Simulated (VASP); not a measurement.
The system is NdSb.

```
Nd Sb
1.0
     0.00000    3.16900    3.16900
     3.16900    0.00000    3.16900
     3.16900    3.16900    0.00000
Nd Sb
1 1
Direct
  0.00000 0.00000 0.00000
  0.50000 0.50000 0.50000
```

Base run:

* Program: VASP 6.6.1
* Functional: PBE
* Potentials or basis: VASP PAW PBE potentials, release 64 (Nd_3, Sb), 4f in core
* Cutoff: 600 eV
* k mesh: 7 × 7 × 7
* Occupations: fermi-dirac, width 0.05 eV
* Spin: collinear spin, ferromagnetic start
* Starting moments: [3.0, 0.0] μB

Its results: pressure 1.7 GPa; net moment 0.00 μB per cell.

The run is repeated on the same cell with these changes: potentials or basis from VASP PAW PBE potentials, release 64 (Nd_3, Sb), 4f in core to VASP PAW PBE potentials, release 64 (Nd, Sb); cutoff from 600 eV to 500 eV; valence electrons from 16 to 19. What comes out?

Pressure 2.3 GPa; net moment 3.09 μB per cell; site moments Nd +2.96; Sb -0.07 μB.

Caveats: the magnetic or orbital state may not be the lowest.

Time and hardware: of two timed runs behind this (PBE band structure; inputs of 2 atoms), the shorter took 87 s of wall time and the longer 3.7 min, on one MPI rank of Intel Xeon 6975P-C (Granite Rapids). Launch command: `mpirun -np 1 vasp_std > vasp.out`. The hosts were shared with other jobs.
